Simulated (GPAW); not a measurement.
Input of a GPAW 26.7.0 run:

Contents of run.py:

```python
import json
import numpy as np
from ase import Atoms
from ase.constraints import FixSymmetry
from ase.filters import FrechetCellFilter
from ase.io import read, write
from ase.optimize import BFGS
from phonopy import Phonopy
from phonopy.structure.atoms import PhonopyAtoms
from gpaw import GPAW, PW

atoms = read('POSCAR')

calc = GPAW(mode=PW(800),
            xc='PBE',
            kpts={'size': (7, 7, 6), 'gamma': True},
            occupations={'name': 'fermi-dirac', 'width': 0.05},
            nbands=21,
            convergence={'density': 1e-06, 'eigenstates': 1e-09},
            maxiter=150,
            txt='gpaw.txt')
atoms.calc = calc
atoms.set_constraint(FixSymmetry(atoms))
BFGS(FrechetCellFilter(atoms), trajectory='relax.traj', logfile='-').run(fmax=0.005, steps=40)
atoms.set_constraint()
energy = atoms.get_potential_energy()
forces = atoms.get_forces()
stress = atoms.get_stress()
calc.write('gs.gpw')
write('result.traj', atoms)
print('Cell:', atoms.cell.cellpar().round(4))
print(atoms.get_scaled_positions().round(5))

def force_constants(scale):
    unit = PhonopyAtoms(symbols=atoms.get_chemical_symbols(), cell=atoms.cell[:] * scale**(1 / 3),
                        scaled_positions=atoms.get_scaled_positions())
    ph = Phonopy(unit, supercell_matrix=np.diag([1, 1, 1]), primitive_matrix=np.eye(3), symprec=1e-4)
    ph.generate_displacements(distance=0.01)
    forces = []
    for i, sc in enumerate(ph.supercells_with_displacements):
        a = Atoms(sc.symbols, cell=sc.cell, scaled_positions=sc.scaled_positions, pbc=True)
        c = GPAW(mode=PW(680),
                 xc='PBE',
                 kpts={'size': (7, 7, 6), 'gamma': True},
                 occupations={'name': 'fermi-dirac', 'width': 0.05},
                 nbands=21,
                 convergence={'density': 1e-06, 'eigenstates': 1e-09},
                 maxiter=150,
                 txt=f'disp-{scale:.3f}-{i:02d}.txt')
        a.calc = c
        f = a.get_forces()
        forces.append(f - f.mean(axis=0))
        print(f'displacement {i}: drift', f.mean(axis=0).round(5), flush=True)
    ph.forces = forces
    ph.produce_force_constants()
    ph.symmetrize_force_constants()
    return ph

qpoints = [[0.0, 0.0, 0.0]]
results = {}
for scale in [1.0]:
    ph = force_constants(scale)
    ph.run_qpoints(qpoints)
    nu = ph.qpoints.frequencies * 33.35641  # THz to cm^-1
    results[f'{scale:.3f}'] = nu.tolist()
    for qp, f in zip(qpoints, nu):
        print(scale, np.round(qp, 4), f.round(2))
json.dump(results, open('phonons.json', 'w'))
```

File POSCAR:

```
B2W
1.0
    3.0200000000      0.0000000000      0.0000000000
   -1.5100000000      2.6153967194      0.0000000000
    0.0000000000      0.0000000000      3.0500000000
W B
1 2
Direct
    0.0000000000      0.0000000000      0.0000000000
    0.6666666667      0.3333333333      0.5000000000
    0.3333333333      0.6666666667      0.5000000000
```

Potentials or basis: GPAW PAW data sets (gpaw-data 1.2.1), pw.

Command:

```bash
$ OMP_NUM_THREADS=1 python run.py
```

Q: Estimate the highest phonon frequency at Γ.

A: 795 cm⁻¹.

Q: Estimate the band gap on the k mesh.

A: None (metal or under the smearing width).

Q: Predict the relaxed cell.

A: a = 3.035 Å, b = 3.035 Å, c = 3.323 Å, α = 90.00°, β = 90.00°, γ = 120.00°.

Q: What does it give for the relaxed volume?

A: 8.84 Å³/atom.

Phonon frequencies in cm⁻¹ (negative: imaginary):
```tsv
q point	frequencies
(0.000, 0.000, 0.000)	0 0 0 262 262 427 529 795 795
```

Caveat: the cutoff is short for stress and forces, so pressures can be off by a GPa or more. Spin-orbit coupling is left out, which matters for the levels of W.

Cost: the PBE phonon run behind this needed 3.2 min on one thread of Arm Neoverse V2. The host was shared with other jobs, which can slow a run.
